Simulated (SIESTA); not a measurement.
A run of SIESTA 5.4.2 is set up as follows.

Contents of run.py:

```python
from ase.io import read
from ase.calculators.siesta import Siesta
from ase.units import Ry, GPa

atoms = read("HgS.cif")

fdf = {
    'SCFMustConverge': False,
    'DM.InitSpin': ['  1   0.000     0.00     0.00', '  2   0.000     0.00     0.00', '  3   0.000     0.00     0.00', '  4   0.000     0.00     0.00', '  5   0.000     0.00     0.00', '  6   0.000     0.00     0.00', '  7   0.000     0.00     0.00', '  8   0.000     0.00     0.00'],
    'WriteOrbMom': 'true',
    'OccupationFunction': 'FD',
    'ElectronicTemperature': '0.05 eV',
    'MaxSCFIterations': '120',
    'SCF.Mixer.Method': 'Pulay',
    'SCF.Mixer.Weight': '0.25',
    'SCF.Mixer.History': '8',
    'SCF.DM.Tolerance': '5.0e-05',
    'SCF.H.Tolerance': '1.0e-03 eV',
    'WriteForces': 'true',
    'Charge.Mulliken': 'end',
    'BandLinesScale': 'ReciprocalLatticeVectors',
    'BandLines': ['  1    0.000000   0.000000   0.000000  \\Gamma', ' 11    0.000000   0.500000   0.000000  X', ' 11    0.500000   0.500000   0.000000  M', ' 15    0.000000   0.000000   0.000000  \\Gamma', ' 18    0.500000   0.500000   0.500000  R', ' 15    0.000000   0.500000   0.000000  X', '  1    0.500000   0.500000   0.000000  M', ' 11    0.500000   0.500000   0.500000  R'],
    'PAO.Basis': ['Hg.1 5', 'n=5 0 2', '  2.588 0.000', 'n=6 0 2', '  5.726 0.000', 'n=5 1 2', '  3.057 0.000', 'n=6 1 1', '  5.726', 'n=5 2 2', '  4.977 0.000'],
}
calc = Siesta(
    label="HgS",
    command="siesta < PREFIX.fdf > PREFIX.out",
    pseudo_path="pseudos",
    pseudo_qualifier="",
    xc=('GGA', 'PBE'),
    basis_set="DZP",
    mesh_cutoff=800 * Ry,
    energy_shift=0.003 * Ry,
    kpts=[5, 5, 5],
    spin="spin-orbit",
    fdf_arguments=fdf,
)
atoms.calc = calc

print(f"energy = {atoms.get_potential_energy():.6f} eV")
free = atoms.get_potential_energy(force_consistent=True)
print(f"free energy = {free:.6f} eV")
print("forces (eV/A):")
print(atoms.get_forces(apply_constraint=False).round(6))
print("stress (GPa, Voigt order, tension positive):", (atoms.get_stress() / GPa).round(4))
```

HgS.cif

```cif
data_HgS
_cell_length_a 5.85170000
_cell_length_b 5.85170000
_cell_length_c 5.85170000
_cell_angle_alpha 90.00000000
_cell_angle_beta 90.00000000
_cell_angle_gamma 90.00000000
_space_group_name_H-M_alt 'F-43m'
_space_group_name_Hall 'F -4 2 3'
_space_group_IT_number 216
loop_
_space_group_symop_operation_xyz
'x,y,z'
'y,-x,-z'
'-x,-y,z'
'-y,x,-z'
'x,-y,-z'
'y,x,z'
'-x,y,-z'
'-y,-x,z'
'z,x,y'
'-z,y,-x'
'z,-x,-y'
'-z,-y,x'
'-z,x,-y'
'z,y,x'
'-z,-x,y'
'z,-y,-x'
'y,z,x'
'-x,-z,y'
'-y,z,-x'
'x,-z,-y'
'-y,-z,x'
'x,z,y'
'y,-z,-x'
'-x,z,-y'
'x,y+1/2,z+1/2'
'y,-x+1/2,-z+1/2'
'-x,-y+1/2,z+1/2'
'-y,x+1/2,-z+1/2'
'x,-y+1/2,-z+1/2'
'y,x+1/2,z+1/2'
'-x,y+1/2,-z+1/2'
'-y,-x+1/2,z+1/2'
'z,x+1/2,y+1/2'
'-z,y+1/2,-x+1/2'
'z,-x+1/2,-y+1/2'
'-z,-y+1/2,x+1/2'
'-z,x+1/2,-y+1/2'
'z,y+1/2,x+1/2'
'-z,-x+1/2,y+1/2'
'z,-y+1/2,-x+1/2'
'y,z+1/2,x+1/2'
'-x,-z+1/2,y+1/2'
'-y,z+1/2,-x+1/2'
'x,-z+1/2,-y+1/2'
'-y,-z+1/2,x+1/2'
'x,z+1/2,y+1/2'
'y,-z+1/2,-x+1/2'
'-x,z+1/2,-y+1/2'
'x+1/2,y,z+1/2'
'y+1/2,-x,-z+1/2'
'-x+1/2,-y,z+1/2'
'-y+1/2,x,-z+1/2'
'x+1/2,-y,-z+1/2'
'y+1/2,x,z+1/2'
'-x+1/2,y,-z+1/2'
'-y+1/2,-x,z+1/2'
'z+1/2,x,y+1/2'
'-z+1/2,y,-x+1/2'
'z+1/2,-x,-y+1/2'
'-z+1/2,-y,x+1/2'
'-z+1/2,x,-y+1/2'
'z+1/2,y,x+1/2'
'-z+1/2,-x,y+1/2'
'z+1/2,-y,-x+1/2'
'y+1/2,z,x+1/2'
'-x+1/2,-z,y+1/2'
'-y+1/2,z,-x+1/2'
'x+1/2,-z,-y+1/2'
'-y+1/2,-z,x+1/2'
'x+1/2,z,y+1/2'
'y+1/2,-z,-x+1/2'
'-x+1/2,z,-y+1/2'
'x+1/2,y+1/2,z'
'y+1/2,-x+1/2,-z'
'-x+1/2,-y+1/2,z'
'-y+1/2,x+1/2,-z'
'x+1/2,-y+1/2,-z'
'y+1/2,x+1/2,z'
'-x+1/2,y+1/2,-z'
'-y+1/2,-x+1/2,z'
'z+1/2,x+1/2,y'
'-z+1/2,y+1/2,-x'
'z+1/2,-x+1/2,-y'
'-z+1/2,-y+1/2,x'
'-z+1/2,x+1/2,-y'
'z+1/2,y+1/2,x'
'-z+1/2,-x+1/2,y'
'z+1/2,-y+1/2,-x'
'y+1/2,z+1/2,x'
'-x+1/2,-z+1/2,y'
'-y+1/2,z+1/2,-x'
'x+1/2,-z+1/2,-y'
'-y+1/2,-z+1/2,x'
'x+1/2,z+1/2,y'
'y+1/2,-z+1/2,-x'
'-x+1/2,z+1/2,-y'
loop_
_atom_site_label
_atom_site_type_symbol
_atom_site_symmetry_multiplicity
_atom_site_Wyckoff_symbol
_atom_site_fract_x
_atom_site_fract_y
_atom_site_fract_z
_atom_site_occupancy
Hg1 Hg 4 a 0.0000000000 0.0000000000 0.0000000000 1
S1 S 4 c 0.2500000000 0.2500000000 0.2500000000 1
```

Potentials or basis: PseudoDojo 0.4 standard (PBE files, fully relativistic), DZP (energy shift 0.003 Ry; two zetas on semicore shells).

Launch:

```bash
$ python run.py
```

Q: Estimate the net moment.

A: 0.00 μB per cell.

Q: Estimate the pressure.

A: 4.4 GPa.

Levels at the corners of the path, in eV from the Fermi level:
```csv
point,band 102,band 103,band 104,band 105,band 106,band 107
Γ,-0.09,-0.09,-0.09,-0.02,-0.02,3.62
X,-1.21,-1.21,-1.21,2.77,2.77,2.77
M,-0.96,-0.96,-0.96,3.14,3.14,3.14
Γ,-0.09,-0.09,-0.09,-0.02,-0.02,3.62
R,-1.04,-1.04,-1.04,1.98,1.98,1.98
X,-1.21,-1.21,-1.21,2.77,2.77,2.77
M,-0.96,-0.96,-0.96,3.14,3.14,3.14
R,-1.04,-1.04,-1.04,1.98,1.98,1.98
```

Caveat: short orbitals over semicore shells can move pressures by several GPa; the valence orbitals were made in a potential fitted to the semicore shell under them, which widens gaps by tenths of an eV or more; the basis of atomic orbitals isn't converged, which shifts pressures, moduli and gaps.

Cost: the PBE band structure with spin-orbit coupling behind this (8 atoms in its input) took 4.9 min on one thread of Arm Neoverse V1. The host was shared with other jobs.
